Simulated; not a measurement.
AgRhO2: competing structures

These are results of DFT PBE, scalar-relativistic, plane waves, PAW, not measurements. Settings: cutoff 420 eV, Γ-centred meshes no coarser than 0.19 Å⁻¹ for metals and 0.3 Å⁻¹ for insulators (2π included), Gaussian smearing.

These are static lattice energies at zero pressure. The comparison covers the computed candidates alone. The k mesh leaves about 4 meV/atom of noise in metals. Magnetic atoms first started from parallel or listed moments, and other orders weren't tried. A dash marks a run without spin. The functional can misorder magnetic and non-magnetic phases.

```json
{"#": "1", "started from": "database cell", "space group": "R-3m (No. 166)", "atoms": "4", "V (Å³/atom)": "13.1", "ΔE (meV/atom)": "0", "gap on mesh (eV)": "0.46", "net m per atom / largest site m (μB)": "-"}
{"#": "2", "started from": "database cell", "space group": "P6_3/mmc (No. 194)", "atoms": "8", "V (Å³/atom)": "13.1", "ΔE (meV/atom)": "0", "gap on mesh (eV)": "0.46", "net m per atom / largest site m (μB)": "-"}
{"#": "3", "started from": "sites of a reported CaFeO2 cell", "space group": "P4/mmm (No. 123)", "atoms": "4", "V (Å³/atom)": "13.9", "ΔE (meV/atom)": "391", "gap on mesh (eV)": "0.00", "net m per atom / largest site m (μB)": "0.17 / 0.33"}
```

The first two are tied within the noise. The first: Space group R-3m (No. 166), trigonal, a = 3.106 Å, c = 18.854 Å. Ag is coordinated by 2 O at 2.14 Å; around Rh lie 6 O at 2.06 Å; O is coordinated by 3 Rh at 2.06 Å and 1 Ag at 2.14 Å. Its energy against the elements is -0.540 eV/atom. The zero of energy is the lowest elemental structures computed at the same level (O₂ as a molecule); no fitted shifts are applied.

Space group R-3m:H (No. 166). a = 3.106 Å, b = 3.106 Å, c = 18.854 Å, α = 90.00°, β = 90.00°, γ = 120.00°
| atom | site | symmetry | x | y | z |
| --- | --- | --- | --- | --- | --- |
| Ag | 3a | -3m | 0.0000 | 0.0000 | 0.0000 |
| Rh | 3b | -3m | 0.3333 | 0.6667 | 0.1667 |
| O | 6c | 3m | 0.6667 | 0.3333 | 0.2201 |

The second: Space group P6_3/mmc (No. 194), hexagonal, a = 3.106 Å, c = 12.570 Å. Ag has 2 O at 2.14 Å; around Rh lie 6 O at 2.06 Å; O has 3 Rh at 2.06 Å and 1 Ag at 2.14 Å.

Time and hardware: 9 of the runs behind this needed 2.7 s to 1.8 min of wall time each (median 39 s), on 1 to 4 threads of various Arm Neoverse and Intel Xeon processors (where recorded). Among them: PBE cell relaxation (5 runs), 10 s to 1.8 min each on one thread; PBE relaxation (2 atoms), 87 s on one thread. Launch command of the longest: `dft run input.yaml --threads 1 --pin off --max-ram 2560MiB --backend cpu --events-out ev --progress --plain --runs-dir out`. Each time covers all that its run computed. Some hosts were shared, and the program was a development build.
